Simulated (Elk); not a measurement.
**BeS in Elk: the effect of functional**

Crystal: BeS.

```
S Be
1.0
     0.00000    2.42500    2.42500
     2.42500    0.00000    2.42500
     2.42500    2.42500    0.00000
S Be
1 1
Cartesian
  3.6375 3.6375 3.6375
  0.0000 0.0000 0.0000
```

Alike in all runs:

* Program: Elk 11.2.3 (patched build)
* Task: band structure
* Potentials or basis: APW+lo
* rgkmax: 8
* k mesh: 9 × 9 × 9
* Occupations: fermi-dirac, width 0.05 eV
* Spin: no spin polarisation

| functional | gap on the mesh (eV) |
| --- | --- |
| PBEsol | 3.03 |
| LDA | 3.00 |
| TB-mBJ | ? |

Question: What does the run with functional TB-mBJ give?

Answer: gap on the mesh 4.23 eV.

Caveats: the mesh misses the band edges, which the band path finds closer together; some core charge leaks from the spheres; this is a model potential without an energy functional, so only levels have meaning (some runs).

Wall times with 2 atoms in the input: LDA band structure, 29 s; PBEsol band structure, 29 s; TB-mBJ band structure, 67 s. They ran on 4 threads of Intel Xeon at 2.5 GHz (Skylake/Cascade Lake). Each time covers all that its run computed. The hosts were shared, so the times are rough.
